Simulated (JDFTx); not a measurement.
# SiOs under changes of volume

One of the cells (12.677 Å³/atom); the others are scaled copies at fixed shape and fractional positions:

```xyz
2
Lattice="2.9378 0.0000 0.0000 0.0000 2.9378 0.0000 0.0000 0.0000 2.9378" Properties=species:S:1:pos:R:3 pbc="T T T"
Os    0.0000    0.0000    0.0000
Si    1.4689    1.4689    1.4689
```

The cell comes from a database or a generator and needn't be the stable form of this composition.

| Quantity | Value |
| --- | --- |
| Program | JDFTx 1.7.0 (patched build) |
| Functional | PBEsol |
| Potentials or basis | PseudoDojo-SR-PBEsol-0.4.1-standard with smoothed tails |
| Cutoff | 1007 eV |
| Density cutoff | 8055 eV |
| k mesh | 9 × 9 × 9 |
| Occupations | fermi-dirac, width 0.05 eV |
| Spin | no spin polarisation |

```csv
volume (Å³/atom),energy over the lowest point (meV/atom),pressure (GPa)
11.917,43.75,20.8
12.170,17.35,12.7
12.424,3.20,5.4
12.677,0.00,-1.2
12.931,6.60,-7.0
13.185,?,?
13.438,44.67,-16.6
```

**Question.** What does the run at 13.185 Å³/atom give?

**Answer.** Energy over the lowest point 21.85 meV/atom; pressure -12.1 GPa.

Worked out: A Birch-Murnaghan fit of order 3 (a polynomial in V^(-2/3)) to the other rows has its minimum at 12.63 Å³/atom with B0 = V·E''(V) = 313 GPa and B' = 4.9. It gives 21.83 meV/atom at 13.185 Å³/atom, against the run's 21.85, and -dE/dV = -12.1 GPa, against -12.1.

Energies are extrapolated to zero smearing.

Time and hardware: 7 timed runs behind this (PBEsol equation of state; inputs of 2 atoms) took 24 to 27 s of wall time each (median 25 s), on one thread of Intel Xeon Platinum 8488C (Sapphire Rapids). Launch command: `jdftx -c 1 -i SiOs.in -o SiOs.out`. The hosts were shared, so the times are rough.
